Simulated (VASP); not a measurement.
# MnRh (P4/mmm) in VASP: further runs, part 8 of 8

VASP 6.6.1. Earlier steps stand in the parts before.

### Step 101. Equation of state, PBE, collinear spin, ferromagnetic start, 13.33 Å³/atom

INCAR

```
PREC     = Accurate       # precision mode
ENCUT    = 520            # plane-wave cutoff, eV
EDIFF    = 1E-6           # SCF threshold, eV
ISMEAR   = 1              # smearing method
SIGMA    = 0.1            # smearing width, eV
LREAL    = False          # projectors in reciprocal space
LASPH    = True           # aspherical terms in the spheres
NELM     = 100            # most SCF steps
ALGO     = Normal         # electronic algorithm
ISIF     = 2              # what is computed and relaxed
LWAVE    = False          # write WAVECAR
LCHARG   = False          # write CHGCAR
ISPIN    = 2              # spin polarisation
MAGMOM   = 0.6 4          # initial moments
LORBIT   = 11             # projections on sites
LMAXMIX  = 4              # l up to which the mixer works
GGA      = PE             # functional
ADDGRID  = False
```

KPOINTS

```
Automatic mesh
0
Gamma
  10 10 8
```

POSCAR

```
MnRh
1.0
    2.7508577344      0.0000000000      0.0000000000
    0.0000000000      2.7508577344      0.0000000000
    0.0000000000      0.0000000000      3.5240379453
Rh Mn
1 1
Direct
    0.5000000000      0.5000000000      0.5000000000
    0.0000000000      0.0000000000      0.0000000000
```

Command:

```bash
$ cat potpaw_PBE.64/Rh_pv/POTCAR potpaw_PBE.64/Mn_pv/POTCAR > POTCAR
$ mpirun -np 1 vasp_std > vasp.out
```

Wall time 1.7 min (1 thread of Intel Xeon Platinum 8488C (Sapphire Rapids), shared host); peak memory 0.21 GiB.

These settings aren't checked as converged: the numbers below hold their error.

What came out:

* Free energy: -16.3805 eV
* Pressure: 5.4 GPa
* Band gap on the k mesh: none (metal or under the smearing width)
* Net moment: 3.21 μB per cell
* Site moments: Rh +0.03; Mn +3.10 μB
* Valence electrons inside the program's atomic spheres: Rh 13.87; Mn 11.64

### Step 102. Equation of state, PBE, collinear spin, ferromagnetic start, 14.16 Å³/atom

INCAR is that of step 101.

KPOINTS is that of step 101.

POSCAR

```
MnRh
1.0
    2.8064455945      0.0000000000      0.0000000000
    0.0000000000      2.8064455945      0.0000000000
    0.0000000000      0.0000000000      3.5952498172
Rh Mn
1 1
Direct
    0.5000000000      0.5000000000      0.5000000000
    0.0000000000      0.0000000000      0.0000000000
```

Potentials or basis: VASP PAW PBE potentials, release 64 (Rh_pv, Mn_pv).

Command:

```bash
$ cat potpaw_PBE.64/Rh_pv/POTCAR potpaw_PBE.64/Mn_pv/POTCAR > POTCAR
$ mpirun -np 1 vasp_std > vasp.out
```

It took 66 s on 1 thread of Intel Xeon Platinum 8488C (Sapphire Rapids), shared host; peak memory 0.23 GiB.

These settings aren't checked as converged: the numbers below hold their error.

Results:

```yaml
Free_energy: -16.3840 eV
Pressure: -4.3 GPa
Band_gap_on_the_k_mesh: none (metal or under the smearing width)
Net_moment: 3.47 μB per cell
Site_moments: Rh +0.05; Mn +3.33 μB
Valence_electrons_inside_the_program's_atomic_spheres: Rh 13.79; Mn 11.55
```

### Step 103. Equation of state, PBE, collinear spin, ferromagnetic start, 13.33 Å³/atom

Edit INCAR of step 102 so:

```diff
@@ -1,2 +1,2 @@
-PREC     = Accurate       # precision mode
+PREC     = Low            # precision mode
 ENCUT    = 520            # plane-wave cutoff, eV
```

KPOINTS is that of step 102.

POSCAR

```
MnRh
1.0
    2.7508577344      0.0000000000      0.0000000000
    0.0000000000      2.7508577344      0.0000000000
    0.0000000000      0.0000000000      3.5240379453
Rh Mn
1 1
Direct
    0.5000000000      0.5000000000      0.5000000000
    0.0000000000      0.0000000000      0.0000000000
```

Command:

```bash
$ cat potpaw_PBE.64/Rh_pv/POTCAR potpaw_PBE.64/Mn_pv/POTCAR > POTCAR
$ mpirun -np 1 vasp_std > vasp.out
```

Wall time 62 s (1 thread of Intel Xeon Platinum 8488C (Sapphire Rapids), shared host); peak memory 0.18 GiB.

The run converged, but some of its settings lie outside the range that counts as converged, so its numbers aren't taken as properties of the crystal.

Results:

```
Free energy                                           : -16.3845 eV
Pressure                                              : 5.8 GPa
Band gap on the k mesh                                : none (metal or under the smearing width)
Net moment                                            : 3.22 μB per cell
Site moments                                          : Rh +0.03; Mn +3.11 μB
Valence electrons inside the program's atomic spheres : Rh 13.87; Mn 11.64
```

### Step 104. Equation of state, PBE, collinear spin, ferromagnetic start, 14.16 Å³/atom

INCAR is that of step 103.

KPOINTS is that of step 103.

POSCAR

```
MnRh
1.0
    2.8064455945      0.0000000000      0.0000000000
    0.0000000000      2.8064455945      0.0000000000
    0.0000000000      0.0000000000      3.5952498172
Rh Mn
1 1
Direct
    0.5000000000      0.5000000000      0.5000000000
    0.0000000000      0.0000000000      0.0000000000
```

Command:

```bash
$ cat potpaw_PBE.64/Rh_pv/POTCAR potpaw_PBE.64/Mn_pv/POTCAR > POTCAR
$ mpirun -np 1 vasp_std > vasp.out
```

It took 40 s on 1 thread of Intel Xeon Platinum 8488C (Sapphire Rapids), shared host; peak memory 0.18 GiB.

These settings aren't checked as converged: the numbers below hold their error.

Results:

- Free energy: -16.3905 eV
- Pressure: -4.1 GPa
- Band gap on the k mesh: none (metal or under the smearing width)
- Net moment: 3.47 μB per cell
- Site moments: Rh +0.05; Mn +3.33 μB
- Valence electrons inside the program's atomic spheres: Rh 13.79; Mn 11.55

### Step 105. Equation of state, PBE, collinear spin, ferromagnetic start, 13.33 Å³/atom

Edit INCAR of step 104 so:

```diff
@@ -1,2 +1,2 @@
-PREC     = Low            # precision mode
+PREC     = Normal         # precision mode
 ENCUT    = 520            # plane-wave cutoff, eV
```

KPOINTS is that of step 104.

POSCAR

```
MnRh
1.0
    2.7508577344      0.0000000000      0.0000000000
    0.0000000000      2.7508577344      0.0000000000
    0.0000000000      0.0000000000      3.5240379453
Rh Mn
1 1
Direct
    0.5000000000      0.5000000000      0.5000000000
    0.0000000000      0.0000000000      0.0000000000
```

Potentials or basis: VASP PAW PBE potentials, release 64 (Rh_pv, Mn_pv).

Command:

```bash
$ cat potpaw_PBE.64/Rh_pv/POTCAR potpaw_PBE.64/Mn_pv/POTCAR > POTCAR
$ mpirun -np 1 vasp_std > vasp.out
```

Run time: 50 s. Hardware: 1 thread of Intel Xeon Platinum 8488C (Sapphire Rapids), shared host; peak memory 0.19 GiB.

These settings aren't checked as converged: the numbers below hold their error.

Results:

* Free energy: -16.3805 eV
* Pressure: 5.4 GPa
* Band gap on the k mesh: none (metal or under the smearing width)
* Net moment: 3.21 μB per cell
* Site moments: Rh +0.03; Mn +3.10 μB
* Valence electrons inside the program's atomic spheres: Rh 13.87; Mn 11.64

### Step 106. Equation of state, PBE, collinear spin, ferromagnetic start, 14.16 Å³/atom

INCAR is that of step 105.

KPOINTS is that of step 105.

POSCAR

```
MnRh
1.0
    2.8064455945      0.0000000000      0.0000000000
    0.0000000000      2.8064455945      0.0000000000
    0.0000000000      0.0000000000      3.5952498172
Rh Mn
1 1
Direct
    0.5000000000      0.5000000000      0.5000000000
    0.0000000000      0.0000000000      0.0000000000
```

Command:

```bash
$ cat potpaw_PBE.64/Rh_pv/POTCAR potpaw_PBE.64/Mn_pv/POTCAR > POTCAR
$ mpirun -np 1 vasp_std > vasp.out
```

It took 38 s on 1 thread of Intel Xeon Platinum 8488C (Sapphire Rapids), shared host; peak memory 0.2 GiB.

These settings aren't checked as converged: the numbers below hold their error.

What came out:

```yaml
Free_energy: -16.3839 eV
Pressure: -4.3 GPa
Band_gap_on_the_k_mesh: none (metal or under the smearing width)
Net_moment: 3.47 μB per cell
Site_moments: Rh +0.05; Mn +3.33 μB
Valence_electrons_inside_the_program's_atomic_spheres: Rh 13.79; Mn 11.55
```

### Step 107. Equation of state, PBE, collinear spin, ferromagnetic start, 13.33 Å³/atom

Edit INCAR of step 106 so:

```diff
@@ -1,2 +1,2 @@
-PREC     = Normal         # precision mode
+PREC     = Accurate       # precision mode
 ENCUT    = 520            # plane-wave cutoff, eV
@@ -5,3 +5,3 @@
 SIGMA    = 0.1            # smearing width, eV
-LREAL    = False          # projectors in reciprocal space
+LREAL    = Auto         
 LASPH    = True           # aspherical terms in the spheres
```

KPOINTS is that of step 106.

POSCAR

```
MnRh
1.0
    2.7508577344      0.0000000000      0.0000000000
    0.0000000000      2.7508577344      0.0000000000
    0.0000000000      0.0000000000      3.5240379453
Rh Mn
1 1
Direct
    0.5000000000      0.5000000000      0.5000000000
    0.0000000000      0.0000000000      0.0000000000
```

Command:

```bash
$ cat potpaw_PBE.64/Rh_pv/POTCAR potpaw_PBE.64/Mn_pv/POTCAR > POTCAR
$ mpirun -np 1 vasp_std > vasp.out
```

Wall time 2.7 min (1 thread of Intel Xeon Platinum 8488C (Sapphire Rapids), shared host); peak memory 0.2 GiB.

The run converged, but some of its settings lie outside the range that counts as converged, so its numbers aren't taken as properties of the crystal.

Results:

```
Free energy                                           : -16.3818 eV
Pressure                                              : 5.3 GPa
Band gap on the k mesh                                : none (metal or under the smearing width)
Net moment                                            : 3.21 μB per cell
Site moments                                          : Rh +0.03; Mn +3.10 μB
Valence electrons inside the program's atomic spheres : Rh 13.87; Mn 11.64
```

### Step 108. Equation of state, PBE, collinear spin, ferromagnetic start, 14.16 Å³/atom

INCAR is that of step 107.

KPOINTS is that of step 107.

POSCAR

```
MnRh
1.0
    2.8064455945      0.0000000000      0.0000000000
    0.0000000000      2.8064455945      0.0000000000
    0.0000000000      0.0000000000      3.5952498172
Rh Mn
1 1
Direct
    0.5000000000      0.5000000000      0.5000000000
    0.0000000000      0.0000000000      0.0000000000
```

Potentials or basis: VASP PAW PBE potentials, release 64 (Rh_pv, Mn_pv).

Command:

```bash
$ cat potpaw_PBE.64/Rh_pv/POTCAR potpaw_PBE.64/Mn_pv/POTCAR > POTCAR
$ mpirun -np 1 vasp_std > vasp.out
```

Wall time 2.7 min (1 thread of Intel Xeon Platinum 8488C (Sapphire Rapids), shared host); peak memory 0.21 GiB.

The run converged, but some of its settings lie outside the range that counts as converged, so its numbers aren't taken as properties of the crystal.

Results:

| Item | Value |
| --- | --- |
| Free energy | -16.3853 eV |
| Pressure | -4.3 GPa |
| Band gap on the k mesh | none (metal or under the smearing width) |
| Net moment | 3.47 μB per cell |
| Site moments | Rh +0.05; Mn +3.33 μB |
| Valence electrons inside the program's atomic spheres | Rh 13.79; Mn 11.55 |

### Step 109. Equation of state, PBE, collinear spin, ferromagnetic start, 13.33 Å³/atom

Edit INCAR of step 108 so:

```diff
@@ -2,6 +2,6 @@
 ENCUT    = 520            # plane-wave cutoff, eV
-EDIFF    = 1E-6           # SCF threshold, eV
+EDIFF    = 1E-4           # SCF threshold, eV
 ISMEAR   = 1              # smearing method
 SIGMA    = 0.1            # smearing width, eV
-LREAL    = Auto         
+LREAL    = False          # projectors in reciprocal space
 LASPH    = True           # aspherical terms in the spheres
```

KPOINTS is that of step 108.

POSCAR

```
MnRh
1.0
    2.7508577344      0.0000000000      0.0000000000
    0.0000000000      2.7508577344      0.0000000000
    0.0000000000      0.0000000000      3.5240379453
Rh Mn
1 1
Direct
    0.5000000000      0.5000000000      0.5000000000
    0.0000000000      0.0000000000      0.0000000000
```

Command:

```bash
$ cat potpaw_PBE.64/Rh_pv/POTCAR potpaw_PBE.64/Mn_pv/POTCAR > POTCAR
$ mpirun -np 1 vasp_std > vasp.out
```

Wall time 80 s (1 thread of Intel Xeon Platinum 8488C (Sapphire Rapids), shared host); peak memory 0.21 GiB.

The run converged, but some of its settings lie outside the range that counts as converged, so its numbers aren't taken as properties of the crystal.

Results:

* Free energy: -16.3805 eV
* Pressure: 5.6 GPa
* Band gap on the k mesh: none (metal or under the smearing width)
* Net moment: 3.23 μB per cell
* Site moments: Rh +0.03; Mn +3.11 μB
* Valence electrons inside the program's atomic spheres: Rh 13.87; Mn 11.64

### Step 110. Equation of state, PBE, collinear spin, ferromagnetic start, 14.16 Å³/atom

INCAR is that of step 109.

KPOINTS is that of step 109.

POSCAR

```
MnRh
1.0
    2.8064455945      0.0000000000      0.0000000000
    0.0000000000      2.8064455945      0.0000000000
    0.0000000000      0.0000000000      3.5952498172
Rh Mn
1 1
Direct
    0.5000000000      0.5000000000      0.5000000000
    0.0000000000      0.0000000000      0.0000000000
```

Command:

```bash
$ cat potpaw_PBE.64/Rh_pv/POTCAR potpaw_PBE.64/Mn_pv/POTCAR > POTCAR
$ mpirun -np 1 vasp_std > vasp.out
```

Wall time 54 s (1 thread of Intel Xeon Platinum 8488C (Sapphire Rapids), shared host); peak memory 0.23 GiB.

The run converged, but some of its settings lie outside the range that counts as converged, so its numbers aren't taken as properties of the crystal.

What came out:

```yaml
Free_energy: -16.3840 eV
Pressure: -3.6 GPa
Band_gap_on_the_k_mesh: none (metal or under the smearing width)
Net_moment: 3.46 μB per cell
Site_moments: Rh +0.05; Mn +3.32 μB
Valence_electrons_inside_the_program's_atomic_spheres: Rh 13.79; Mn 11.55
```

### Step 111. Equation of state, PBE, collinear spin, ferromagnetic start, 13.33 Å³/atom

Edit INCAR of step 110 so:

```diff
@@ -1,4 +1,4 @@
 PREC     = Accurate       # precision mode
-ENCUT    = 520            # plane-wave cutoff, eV
-EDIFF    = 1E-4           # SCF threshold, eV
+ENCUT    = 460            # plane-wave cutoff, eV
+EDIFF    = 1E-6           # SCF threshold, eV
 ISMEAR   = 1              # smearing method
```

KPOINTS

```
Automatic mesh
0
Gamma
  12 12 9
```

POSCAR

```
MnRh
1.0
    2.7508577344      0.0000000000      0.0000000000
    0.0000000000      2.7508577344      0.0000000000
    0.0000000000      0.0000000000      3.5240379453
Rh Mn
1 1
Direct
    0.5000000000      0.5000000000      0.5000000000
    0.0000000000      0.0000000000      0.0000000000
```

Potentials or basis: VASP PAW PBE potentials, release 64 (Rh_pv, Mn_pv).

Command:

```bash
$ cat potpaw_PBE.64/Rh_pv/POTCAR potpaw_PBE.64/Mn_pv/POTCAR > POTCAR
$ mpirun -np 1 vasp_std > vasp.out
```

Run time: 1.7 min. Hardware: 1 thread of Intel Xeon Platinum 8488C (Sapphire Rapids), shared host; peak memory 0.22 GiB.

These settings aren't checked as converged: the numbers below hold their error.

Results:

* Free energy: -16.3806 eV
* Pressure: 5.6 GPa
* Band gap on the k mesh: none (metal or under the smearing width)
* Net moment: 3.29 μB per cell
* Site moments: Rh +0.07; Mn +3.14 μB
* Valence electrons inside the program's atomic spheres: Rh 13.87; Mn 11.64

### Step 112. Equation of state, PBE, collinear spin, ferromagnetic start, 14.16 Å³/atom

INCAR is that of step 111.

KPOINTS is that of step 111.

POSCAR

```
MnRh
1.0
    2.8064455945      0.0000000000      0.0000000000
    0.0000000000      2.8064455945      0.0000000000
    0.0000000000      0.0000000000      3.5952498172
Rh Mn
1 1
Direct
    0.5000000000      0.5000000000      0.5000000000
    0.0000000000      0.0000000000      0.0000000000
```

Command:

```bash
$ cat potpaw_PBE.64/Rh_pv/POTCAR potpaw_PBE.64/Mn_pv/POTCAR > POTCAR
$ mpirun -np 1 vasp_std > vasp.out
```

Run time: 94 s. Hardware: 1 thread of Intel Xeon Platinum 8488C (Sapphire Rapids), shared host; peak memory 0.22 GiB.

The run converged, but some of its settings lie outside the range that counts as converged, so its numbers aren't taken as properties of the crystal.

Results:

* Free energy: -16.3936 eV
* Pressure: -3.8 GPa
* Band gap on the k mesh: none (metal or under the smearing width)
* Net moment: 3.59 μB per cell
* Site moments: Rh +0.09; Mn +3.39 μB
* Valence electrons inside the program's atomic spheres: Rh 13.79; Mn 11.54

### Step 113. Equation of state, PBE, collinear spin, ferromagnetic start, 13.33 Å³/atom

Edit INCAR of step 112 so:

```diff
@@ -1,3 +1,3 @@
 PREC     = Accurate       # precision mode
-ENCUT    = 460            # plane-wave cutoff, eV
+ENCUT    = 650            # plane-wave cutoff, eV
 EDIFF    = 1E-6           # SCF threshold, eV
```

KPOINTS

```
Automatic mesh
0
Gamma
  10 10 8
```

POSCAR

```
MnRh
1.0
    2.7508577344      0.0000000000      0.0000000000
    0.0000000000      2.7508577344      0.0000000000
    0.0000000000      0.0000000000      3.5240379453
Rh Mn
1 1
Direct
    0.5000000000      0.5000000000      0.5000000000
    0.0000000000      0.0000000000      0.0000000000
```

Command:

```bash
$ cat potpaw_PBE.64/Rh_pv/POTCAR potpaw_PBE.64/Mn_pv/POTCAR > POTCAR
$ mpirun -np 1 vasp_std > vasp.out
```

Run time: 1.9 min. Hardware: 1 thread of Intel Xeon Platinum 8488C (Sapphire Rapids), shared host; peak memory 0.25 GiB.

These settings aren't checked as converged: the numbers below hold their error.

What came out:

```yaml
Free_energy: -16.3805 eV
Pressure: 5.3 GPa
Band_gap_on_the_k_mesh: none (metal or under the smearing width)
Net_moment: 3.21 μB per cell
Site_moments: Rh +0.03; Mn +3.10 μB
Valence_electrons_inside_the_program's_atomic_spheres: Rh 13.87; Mn 11.64
```

### Step 114. Equation of state, PBE, collinear spin, ferromagnetic start, 14.16 Å³/atom

INCAR is that of step 113.

KPOINTS is that of step 113.

POSCAR

```
MnRh
1.0
    2.8064455945      0.0000000000      0.0000000000
    0.0000000000      2.8064455945      0.0000000000
    0.0000000000      0.0000000000      3.5952498172
Rh Mn
1 1
Direct
    0.5000000000      0.5000000000      0.5000000000
    0.0000000000      0.0000000000      0.0000000000
```

Potentials or basis: VASP PAW PBE potentials, release 64 (Rh_pv, Mn_pv).

Command:

```bash
$ cat potpaw_PBE.64/Rh_pv/POTCAR potpaw_PBE.64/Mn_pv/POTCAR > POTCAR
$ mpirun -np 1 vasp_std > vasp.out
```

It took 85 s on 1 thread of Intel Xeon Platinum 8488C (Sapphire Rapids), shared host; peak memory 0.25 GiB.

The run converged, but some of its settings lie outside the range that counts as converged, so its numbers aren't taken as properties of the crystal.

What came out:

```yaml
Free_energy: -16.3838 eV
Pressure: -4.4 GPa
Band_gap_on_the_k_mesh: none (metal or under the smearing width)
Net_moment: 3.47 μB per cell
Site_moments: Rh +0.05; Mn +3.33 μB
Valence_electrons_inside_the_program's_atomic_spheres: Rh 13.79; Mn 11.55
```

### Step 115. Equation of state, PBE, collinear spin, ferromagnetic start, 13.33 Å³/atom

Edit INCAR of step 114 so:

```diff
@@ -1,3 +1,3 @@
 PREC     = Accurate       # precision mode
-ENCUT    = 650            # plane-wave cutoff, eV
+ENCUT    = 520            # plane-wave cutoff, eV
 EDIFF    = 1E-6           # SCF threshold, eV
```

KPOINTS

```
Automatic mesh
0
Gamma
  12 12 9
```

POSCAR

```
MnRh
1.0
    2.7508577344      0.0000000000      0.0000000000
    0.0000000000      2.7508577344      0.0000000000
    0.0000000000      0.0000000000      3.5240379453
Rh Mn
1 1
Direct
    0.5000000000      0.5000000000      0.5000000000
    0.0000000000      0.0000000000      0.0000000000
```

Command:

```bash
$ cat potpaw_PBE.64/Rh_pv/POTCAR potpaw_PBE.64/Mn_pv/POTCAR > POTCAR
$ mpirun -np 1 vasp_std > vasp.out
```

Wall time 2 min (1 thread of Intel Xeon Platinum 8488C (Sapphire Rapids), shared host); peak memory 0.23 GiB.

These settings aren't checked as converged: the numbers below hold their error.

What came out:

| Property | Result |
| --- | --- |
| Free energy | -16.3815 eV |
| Pressure | 6.0 GPa |
| Band gap on the k mesh | none (metal or under the smearing width) |
| Net moment | 3.29 μB per cell |
| Site moments | Rh +0.07; Mn +3.14 μB |
| Valence electrons inside the program's atomic spheres | Rh 13.87; Mn 11.64 |

### Step 116. Equation of state, PBE, collinear spin, ferromagnetic start, 14.16 Å³/atom

INCAR is that of step 115.

KPOINTS is that of step 115.

POSCAR

```
MnRh
1.0
    2.8064455945      0.0000000000      0.0000000000
    0.0000000000      2.8064455945      0.0000000000
    0.0000000000      0.0000000000      3.5952498172
Rh Mn
1 1
Direct
    0.5000000000      0.5000000000      0.5000000000
    0.0000000000      0.0000000000      0.0000000000
```

Command:

```bash
$ cat potpaw_PBE.64/Rh_pv/POTCAR potpaw_PBE.64/Mn_pv/POTCAR > POTCAR
$ mpirun -np 1 vasp_std > vasp.out
```

It took 97 s on 1 thread of Intel Xeon Platinum 8488C (Sapphire Rapids), shared host; peak memory 0.25 GiB.

These settings aren't checked as converged: the numbers below hold their error.

What came out:

```
Free energy                                           : -16.3945 eV
Pressure                                              : -3.5 GPa
Band gap on the k mesh                                : none (metal or under the smearing width)
Net moment                                            : 3.59 μB per cell
Site moments                                          : Rh +0.10; Mn +3.39 μB
Valence electrons inside the program's atomic spheres : Rh 13.79; Mn 11.54
```
